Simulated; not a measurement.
# Band alignment of van der Waals layers

Plane-wave DFT, PBE (D3 dispersion in the geometry where needed), scalar-relativistic PAW potentials, cutoff 420 eV, no spin-orbit coupling; no spin polarisation. Each layer was relaxed alone in vacuum; layers built from a prototype may never have been made or may have a lower form. Levels count down from the vacuum level.

| layer | valence top (eV) | conduction bottom (eV) |
| --- | --- | --- |
| Te₂W (P-6m2 as a slab, built from a prototype) | 4.64 | 3.45 |
| SnO (P4/nmm as a slab) | 5.40 | 2.36 |
| ZrS₂ (P-3m1 as a slab) | 6.40 | 5.30 |
| CdCl₂ (P-3m1 as a slab) | 7.99 | 4.02 |

**Question.** Line the vacuum levels up. What type is each pair, where do electrons and holes collect, and what gap is left across the pair?

**Answer.**
```tsv
pair	type	electrons	holes	highest valence top to lowest conduction bottom (eV)
Te₂W / SnO	I (straddling)	Te₂W	Te₂W	1.19
Te₂W / ZrS₂	III (broken)	ZrS₂	Te₂W	-0.66
Te₂W / CdCl₂	II (staggered), close call	CdCl₂	Te₂W	0.62
SnO / ZrS₂	II (staggered)	ZrS₂	SnO	0.10
SnO / CdCl₂	II (staggered)	CdCl₂	SnO	1.38
ZrS₂ / CdCl₂	I (straddling)	ZrS₂	ZrS₂	1.10
```

Electrons fall to the conduction band that lies deepest under vacuum, holes rise to the shallowest valence band. Type II parts the carriers (detectors, tunnel transistors once the gap left is small), type I gathers them (emitters), and in type III charge moves over until a dipole builds up, so the rule fails there. It holds best for weak coupling; no stack was computed, and quasiparticle corrections widen the gap of a free layer by about 1 eV or more. That can turn type III into II. A close call has an offset or a gap across the pair under 0.1 eV in size, or puts a carrier in the layer whose edges move out most (as a rule the one with the wider gap) by a margin that the corrections can undo; such pairs can change type.

Spin-orbit coupling, left out, can lift the valence top by a tenth of an eV or more in selenides, tellurides and layers of other heavy elements.

Cost: about 4.6 core-minutes for the runs cited, on Arm Neoverse V2, Intel Xeon 6975P-C (Granite Rapids) (shared hosts).